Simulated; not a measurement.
LiSi: distorted cells

Computed with DFT PBE, scalar-relativistic, plane waves, PAW.

Cutoff 420 eV; k points 12×12×12 on the computed 4-atom cell (Γ-centred); Gaussian smearing, width 0.10 eV; no spin polarisation.

Reference cell:

```xyz
4
Lattice="0.0000 3.1106 3.1106 3.1106 0.0000 3.1106 3.1106 3.1106 0.0000" Properties=species:S:1:pos:R:3 pbc="T T T"
Li    3.1106    3.1106    3.1106
Li    4.6659    4.6659    4.6659
Si    1.5553    1.5553    1.5553
Si    0.0000    0.0000    0.0000
```

Each variant moves atoms of this cell by the vectors given, if any (Å), and then applies a symmetric strain (tensor components, Cartesian axes). The reference cell isn't relaxed at this level. Energies are per atom at zero smearing, counted from the lowest variant. Pressure is positive in compression.

1. strain (xx yy zz yz xz xy, %) 2.09 2.09 2.09 0.00 0.00 0.00
2. strain (xx yy zz yz xz xy, %) 2.34 2.34 2.34 0.00 0.00 0.00
3. strain (xx yy zz yz xz xy, %) 0.36 0.36 0.36 0.00 0.00 0.00
4. strain (xx yy zz yz xz xy, %) -2.77 -2.77 -2.77 0.00 0.00 0.00

| result | ΔE (meV/atom) | P (GPa) |
| --- | --- | --- |
| A | 0.0 | -0.25 |
| B | 16.6 | 4.25 |
| C | 6.4 | -2.26 |
| D | 8.2 | -2.52 |

(1) Which variant gave which result?

Answers

(1) A is 3, B is 4, C is 1, D is 2. The pressure falls as the cell grows: from the smallest volume to the largest the variants are 4, 3, 1, 2.

Run times: 4 timed runs behind this (PBE single point; inputs of 4 atoms) needed 2.5 to 3.8 s of wall time each, on one thread (processor not recorded). The program was a development build.
